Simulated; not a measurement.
Strain response of ScIn$_{3}$

Level of theory: DFT PBEsol, scalar-relativistic, plane waves, PAW. Run with 420 eV cutoff, 12×12×12 k-mesh, Gaussian smearing of 0.10 eV, no spin polarisation.

Starting point, cell and atoms relaxed:

```yaml
crystal:
  lattice:
    - [4.45170, 0.00000, 0.00000]
    - [0.00000, 4.45170, 0.00000]
    - [0.00000, 0.00000, 4.45170]
  atoms:
    - { symbol: Sc, position: [0.00000, 0.00000, 0.00000] }
    - { symbol: In, position: [0.00000, 0.50000, 0.50000] }
    - { symbol: In, position: [0.50000, 0.00000, 0.50000] }
    - { symbol: In, position: [0.50000, 0.50000, 0.00000] }
```

Deformation: c alone is stretched, the rest of the cell is held and the atoms relax, all within the symmetry that the strain leaves. Energies are extrapolated to zero smearing. On this cell's mesh the reference holds a stress of up to 0.11 GPa.

```csv
strain (%),ΔE (meV/atom),a (Å),b (Å),c (Å)
-3.0,7.1,4.452,4.452,4.318
-2.0,3.0,4.452,4.452,4.363
-1.0,0.7,4.452,4.452,4.407
+0.0,0.0,4.452,4.452,4.452
+1.0,0.9,4.452,4.452,4.496
+2.0,3.4,4.452,4.452,4.541
+3.0,7.2,4.452,4.452,4.585
```

(1) What stiffness (1/V) d²E/dε² at zero strain does a cubic fit over all points give?

Results:

(1) A cubic fit gives (1/V) d²E/dε² = 115 GPa at zero strain (the elastic constant along c at held a and b).

Cost: 7 of the runs behind this (PBEsol single point; inputs of 4 atoms) took 5.8 to 36 s of wall time each (median 28 s), on one thread of Arm Neoverse V1 or Intel Xeon 6975P-C (Granite Rapids). Launch command: `dft run input.yaml --threads 1 --pin off --max-ram 2560MiB --backend cpu --events-out ev --progress --plain --runs-dir out`. The hosts were shared, and the program was a development build.
